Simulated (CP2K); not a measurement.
## YCu in CP2K: the effect of functional

YCu:

```
Y Cu
1.0
     3.45812    0.00000    0.00000
     0.00000    3.45812    0.00000
     0.00000    0.00000    3.45812
Y Cu
1 1
Direct
  0.00000 0.00000 0.00000
  0.50000 0.50000 0.50000
```

The cell comes from a database or a generator and needn't be the stable form of this composition.

Alike in all runs:

```yaml
Program: CP2K 2026.2
Potentials_or_basis: POTENTIAL_UZH Y GTH-PBE-q11, Cu GTH-PBE-q11; TZVP-MOLOPT-PBE-GTH basis
Density_cutoff: 9184 eV
k_mesh: 8 × 8 × 8
Occupations: fermi-dirac, width 0.05 eV
Spin: no spin polarisation
```

```tsv
functional	pressure (GPa)
PBE	1.5
LDA	-4.7
PBEsol	-2.2
rev-vdW-DF2	-0.2
revPBE	3.0
BEEF-vdW	3.1
TASK	?
```

Q: What does the run with functional TASK give?

A: Pressure -0.9 GPa.

Caveats: the basis of atomic orbitals isn't converged, which shifts pressures, moduli and gaps; the potentials were made for another functional, which shifts forces and pressure (some runs).

Cost: 7 timed runs behind this (inputs of 2 atoms) took 87 s to 4.5 min of wall time each (median 1.7 min), on one thread of Arm Neoverse V2. For example: LDA band structure, 87 s; TASK band structure, 4.5 min. The times give a sense of scale, and aren't a controlled comparison. The hosts were shared with other jobs.
